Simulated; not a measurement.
Polymorphs of PtSe2

Level of theory: DFT PBE, scalar-relativistic, plane waves, PAW. Settings: cutoff 420 eV, Γ-centred meshes no coarser than 0.19 Å⁻¹ for metals and 0.3 Å⁻¹ for insulators (2π included), Gaussian smearing.

Temperature and zero-point effects are left out. Larger cells and other orderings weren't all tried, so the list isn't exhaustive. The k mesh leaves about 4 meV/atom of noise in metals. No dispersion correction is applied, so the spacing between layers, chains or molecules is poorly fixed, and with it the volume and density (PtSe2 P-3m1, PtSe2 P4/nmm, PtSe2 I4/mmm). Spin–orbit coupling is left out. No run is spin-polarised.

```tsv
#	started from	space group	atoms	V (Å³/atom)	ΔE (meV/atom)	gap on mesh (eV)
1	database cell	P-3m1 (No. 164)	3	26.4	0	0.88
2	CaCl2 type	Pnnm (No. 58)	6	21.4	188	0.00
3	sites of a reported ThAs2 cell, changed	P4/nmm (No. 129)	6	23.3	523	0.00
4	sites of a reported Cr2B cell, changed	I4/mcm (No. 140)	6	19.5	636	0.00
5	MoSi2 (C11b) type, changed	I4/mmm (No. 139)	3	20.2	702	0.00
6	sites of a reported Li2Pt cell	P6/mmm (No. 191)	3	18.6	1015	0.00
7	cubic Laves (C15) type	Fd-3m (No. 227)	6	19.6	1460	0.00
```

The lowest structure: Space group P-3m1 (No. 164), trigonal, a = 3.752 Å, c = 6.499 Å. Around Pt lie 6 Se at 2.53 Å; Se is coordinated by 3 Pt at 2.53 Å. Its energy against the elements is -0.398 eV/atom. Formation energies are uncorrected and refer to the lowest elemental structures computed at the same level.

```xyz
3
Lattice="3.7516 0.0000 0.0000 -1.8758 3.2489 0.0000 0.0000 0.0000 6.4990" Properties=species:S:1:pos:R:3 pbc="T T T"
Pt    0.0000    0.0000    0.0000
Se    1.8758    1.0830    5.1923
Se    0.0000    2.1660    1.3066
```

The second: Space group Pnnm (No. 58), orthorhombic, a = 5.491 Å, b = 5.973 Å, c = 3.912 Å. Pt has 6 Se at 2.55–2.59 Å; Se has 3 Pt at 2.55–2.59 Å.

Cost: 12 of the runs behind this took 4.2 s to 3.5 min of wall time each (median 45 s), on 1 to 4 threads of various Arm Neoverse and Intel Xeon processors (where recorded). Some hosts were shared, and the program was a development build.
